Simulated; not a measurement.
Set up this calculation, as the native input.

```yaml
Task: band structure
Functional: RPBE
Potentials_or_basis: all-electron LAPW, scalar-relativistic
Cutoff: 136 eV (chosen from the basis error)
Basis_error_allowed: 0.001 eV/atom
k_mesh: 7 × 7 × 7
Occupations: fermi-dirac, width 0.05 eV
Spin: no spin polarisation
```

TlBr:

```
CELL_PARAMETERS angstrom
3.98000 0.00000 0.00000
0.00000 3.98000 0.00000
0.00000 0.00000 3.98000
ATOMIC_POSITIONS crystal
Tl 0.00000 0.00000 0.00000
Br 0.50000 0.50000 0.50000
```

The input as run:

input.yaml

```yaml
crystal:
  lattice:
    - [3.98, 0.0, 0.0]
    - [0.0, 3.98, 0.0]
    - [0.0, 0.0, 3.98]
  atoms:
    - { symbol: Tl, position: [0.0, 0.0, 0.0] }
    - { symbol: Br, position: [0.5, 0.5, 0.5] }
kpoints:
  mp_grid: { grid: [7, 7, 7] }
  band_path:
    path:
      - [0.0, 0.0, 0.0]
      - [0.0, 0.5, 0.0]
      - [0.5, 0.5, 0.0]
      - [0.0, 0.0, 0.0]
      - [0.5, 0.5, 0.5]
      - [0.0, 0.5, 0.0]
    npoints: 8
scf:
  occupations: { method: fermi_dirac, width: 0.05 }
hamiltonian:
  xc: rpbe
  pseudopotentials: { kind: all_electron, lapw: { basis_error: 0.001 } }
output:
  forces: true
  stress: true
  eigenvalues: true
```

Potentials or basis: all-electron LAPW, scalar-relativistic.

Run with:

```sh
$ dft run input.yaml --threads 1 --pin off --max-ram 3072MiB --backend cpu --events-out ev --progress --plain --runs-dir out
```

It gave:

The pressure is 3.2 GPa. The band gap along the path is 2.00 eV, direct.

Caveat: spin-orbit coupling is left out, which moves the levels of the heavy elements.

It took 9.8 s on 1 thread of Arm Neoverse V1 (shared host), peak memory 0.27 GiB.
